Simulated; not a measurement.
**InTe under changes of volume**

One of the cells (29.218 Å³/atom); the others are scaled copies at fixed shape and fractional positions:

```
Te In
1.0
     0.00000    3.08000    3.08000
     3.08000    0.00000    3.08000
     3.08000    3.08000    0.00000
Te In
1 1
Direct
  0.50000 0.50000 0.50000
  0.00000 0.00000 0.00000
```

```yaml
Program: an electronic-structure code
Functional: rPW86-PBE
Dispersion: rVV10
Potentials_or_basis: built-in PAW
Cutoff: "420 eV (not typed: the program's choice for these potentials)"
k_mesh: 8 × 8 × 8
Occupations: fermi-dirac, width 0.05 eV
Spin: no spin polarisation
```

```csv
volume (Å³/atom),energy over the lowest point (meV/atom),pressure (GPa)
27.465,99.40,8.6
28.049,?,?
28.634,48.18,5.6
29.218,30.09,4.4
29.802,16.31,3.2
30.387,6.40,2.2
30.971,0.00,1.3
```

Q: What does the run at 28.049 Å³/atom give?

A: Energy over the lowest point 71.07 meV/atom; pressure 7.0 GPa.

Worked out: A Birch-Murnaghan fit of order 3 (a polynomial in V^(-2/3)) to the other rows has no minimum within the range. It gives 71.13 meV/atom at 28.049 Å³/atom, against the run's 71.07, and -dE/dV = 7.0 GPa, against 7.0.

Energies are extrapolated to zero smearing.

Caveats: pairwise dispersion overbinds metals, which lowers pressure and volume; the PAW data sets come from PBE, with cores solved anew for the run's functional, which leaves a small shift of forces and pressure.

Time and hardware: 7 timed runs behind this (inputs of 2 atoms) needed 1.5 to 2.5 s of wall time each (median 1.8 s), on 2 threads of Arm Neoverse V2. Launch command: `dft run input.yaml --threads 2 --pin off --max-ram 5120MiB --backend cpu --events-out ev --progress --plain --runs-dir out`. The hosts were shared with other jobs. The program was a development build.
